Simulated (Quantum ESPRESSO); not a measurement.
**Te2W under changes of volume**

One of the cells (25.750 Å³/atom); the others are scaled copies at fixed shape and fractional positions:

```xyz
12
Lattice="3.4960 0.0000 0.0000 0.0000 6.2820 0.0000 0.0000 0.0000 14.0700" Properties=species:S:1:pos:R:3 pbc="T T T"
W     0.0000    5.6569    7.0350
W     1.7480    0.6251    0.0000
W     1.7480    3.4011    7.2446
W     0.0000    2.8809    0.2096
Te    1.7480    5.0269    5.0652
Te    0.0000    1.2551   12.1002
Te    0.0000    5.3504    1.5575
Te    1.7480    0.9316    8.5925
Te    1.7480    2.2358    2.1823
Te    0.0000    4.0462    9.2173
Te    0.0000    1.8475    5.6772
Te    1.7480    4.4345   12.7122
```

```yaml
Program: Quantum ESPRESSO 7.5
Functional: PBE
Potentials_or_basis: SSSP 1.3 efficiency PBE
Cutoff: 748 eV
Density_cutoff: 5987 eV
k_mesh: 8 × 5 × 2
Occupations: fermi-dirac, width 0.05 eV
Spin: no spin polarisation
```

| volume (Å³/atom) | energy over the lowest point (meV/atom) | pressure (GPa) | largest force (eV/Å) |
| --- | --- | --- | --- |
| 24.205 | 78.43 | 11.6 | 1.633 |
| 24.720 | 45.95 | 8.6 | 1.203 |
| 25.235 | ? | ? | ? |
| 25.750 | 7.95 | 3.4 | 0.442 |
| 26.265 | 0.61 | 1.2 | 0.224 |
| 26.780 | 0.00 | -0.8 | 0.306 |

Q: What does the run at 25.235 Å³/atom give?

A: Energy over the lowest point 22.77 meV/atom; pressure 5.8 GPa; largest force 0.807 eV/Å.

Worked out: A Birch-Murnaghan fit of order 3 (a polynomial in V^(-2/3)) to the other rows has its minimum at 26.57 Å³/atom with B0 = V·E''(V) = 101 GPa and B' = 4.5 at fixed shape and positions, which overstates the stiffness. It gives 22.78 meV/atom at 25.235 Å³/atom, against the run's 22.77, and -dE/dV = 5.9 GPa, against 5.8.

Energies are extrapolated to zero smearing.

Caveats: this functional lacks dispersion, which binds the layers, so the pressure and a relaxed spacing across them are unreliable (some runs); forces of over 1 eV/Å show positions far from the minimum, so gaps and moduli don't describe the material at rest (some runs).

Run times: 6 timed runs behind this (PBE single point; inputs of 12 atoms) needed 5.6 to 6.1 min of wall time each (median 5.9 min), on 2 MPI ranks of Intel Xeon 6975P-C (Granite Rapids). Launch command: `OMP_NUM_THREADS=1 mpirun -n 2 pw.x -nk 2 -in pw.in > pw.out`. The hosts were shared, so the times are rough.
